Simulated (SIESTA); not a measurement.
Runs of SIESTA 5.4.2 on AgAu. The cell holds a slab with vacuum, 6 atoms: a = 2.915 Å, b = 2.915 Å, c = 26.827 Å, α = 90.00°, β = 90.00°, γ = 120.00°. 

```csv
potentials or basis,gap on the mesh (eV),largest force (eV/Å)
"SG15 1.2 (PBE files) or PseudoDojo by element, DZP (energy shift 0.003 Ry; two zetas on semicore shells)",none,0.11
"SPMS 1.0 (PBE files) or PseudoDojo by element, DZP (energy shift 0.003 Ry; two zetas on semicore shells)",none,(a)
"unnamed code (PBE files), DZP (energy shift 0.003 Ry; two zetas on semicore shells)",none,0.22
"PseudoDojo 0.5 standard (PBE files), DZP (energy shift 0.003 Ry; two zetas on semicore shells)",none,0.20
```

Alike in all rows: task single point; level PBE; no spin polarisation; cell as given; k mesh 10 × 10 × 1; smearing fermi-dirac 0.05 eV; grid cutoff 800 Ry; energy shift 0.003 Ry.

**Question.** Fill in the values left out.

**Answer.** (a) 0.15.

Caveats: the basis of atomic orbitals isn't converged, which shifts pressures, moduli and gaps; the valence orbitals were made in a potential fitted to the semicore shell under them, which widens gaps by tenths of an eV or more (some runs).

A k mesh can miss the band edges, and the runs leave out spin-orbit coupling on Ag, Au.

A gap of «none» marks a metal or a gap under the smearing width.

Not every run made on this cell is shown here.

Timing: 4 timed runs behind this (PBE single point; inputs of 6 atoms) took 76 s to 2.2 min of wall time each, on one thread of Arm Neoverse V2. Launch command of the longest: `siesta AgAu.fdf > AgAu.out 2>&1`. The hosts were shared with other jobs, which can slow a run.
